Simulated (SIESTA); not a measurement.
**AlInSb2 under changes of volume**

One of the cells (33.882 Å³/atom); the others are scaled copies at fixed shape and fractional positions:

```xyz
4
Lattice="2.2913 1.3229 7.4519 -2.2913 1.3229 7.4519 0.0000 -2.6458 7.4519" Properties=species:S:1:pos:R:3 pbc="T T T"
Sb    0.0000    0.0000   14.0708
Sb    0.0000    0.0000    2.6953
In    0.0000    0.0000   11.1852
Al    0.0000    0.0000   22.3493
```

The cell comes from a database or a generator and needn't be the stable form of this composition.

```yaml
Program: SIESTA 5.4.2
Functional: PBEsol
Potentials_or_basis: PseudoDojo 0.4 standard (PBEsol files)
Basis: DZP (energy shift 0.003 Ry; two zetas on semicore shells)
Grid_cutoff: 500 Ry
Energy_shift: 0.003 Ry
k_mesh: 7 × 7 × 7
Occupations: fermi-dirac, width 0.05 eV
Spin: no spin polarisation
```

```tsv
volume (Å³/atom)	energy over the lowest point (meV/atom)	pressure (GPa)	gap on the mesh (eV)	largest force (eV/Å)
31.225	?	?	?	?
31.889	0.00	0.1	0.52	0.095
32.553	1.46	-0.8	0.38	0.076
33.882	15.67	-2.4	0.11	0.083
34.546	27.21	-3.1	none	0.085
35.211	41.36	-3.7	none	0.085
```

**Question.** What does the run at 31.225 Å³/atom give?

**Answer.** Energy over the lowest point 2.80 meV/atom; pressure 1.2 GPa; gap on the mesh 0.66 eV; largest force 0.124 eV/Å.

Worked out: A Birch-Murnaghan fit of order 3 (a polynomial in V^(-2/3)) to the other rows has its minimum at 31.99 Å³/atom with B0 = V·E''(V) = 52 GPa and B' = 6.2 at fixed shape and positions, which overstates the stiffness. It gives 3.05 meV/atom at 31.225 Å³/atom, against the run's 2.80, and -dE/dV = 1.3 GPa, against 1.2.

Energies are extrapolated to zero smearing.

Caveats: the basis of atomic orbitals isn't converged, which shifts pressures, moduli and gaps; spin-orbit coupling is left out, which moves the levels of the heavy elements (some runs); an odd mesh through Γ misses points on the zone boundary, where band edges often lie (some runs).

A gap of «none» marks a metal or a gap under the smearing width.

Timing: 6 timed runs behind this (PBEsol single point; inputs of 4 atoms) needed 4.1 to 4.9 min of wall time each (median 4.5 min), on one thread of Arm Neoverse V1. Launch command of the longest: `siesta < AlInSb2.fdf > AlInSb2.out 2>&1`. The hosts were shared with other jobs, which can slow a run.
